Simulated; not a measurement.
ScAs:

```
As Sc
1.0
     0.00000    2.73200    2.73200
     2.73200    0.00000    2.73200
     2.73200    2.73200    0.00000
As Sc
1 1
Cartesian
  2.7320 2.7320 2.7320
  0.0000 0.0000 0.0000
```

Base run:

- Program: an electronic-structure code
- Functional: r2SCAN
- Potentials or basis: built-in PAW
- Cutoff: 500 eV (not typed: the program's choice for these potentials)
- k mesh: 6 × 6 × 6
- Occupations: fermi-dirac, width 0.05 eV
- Spin: spin-orbit coupling, no magnetisation

Its results: band gap on the k mesh none (metal or under the smearing width); pressure 0.6 GPa.

Question: The run is repeated on the same cell with these changes: functional from r2SCAN to PBEsol; cutoff from 500 eV (not typed: the program's choice for these potentials) to 420 eV (not typed: the program's choice for these potentials). What comes out?

Answer: Band gap on the k mesh none (metal or under the smearing width); pressure -2.6 GPa.

Caveats: the PAW data sets come from PBE, with cores solved anew for the run's functional, which leaves a small shift of forces and pressure.

Time and hardware: of two timed runs behind this (inputs of 2 atoms), the shorter needed 6.1 s of wall time and the longer 32 s, on 2 threads of AMD EPYC 9R45 (Zen 5) or Arm Neoverse V1. The hosts were shared, so the times are rough. The program was a development build.
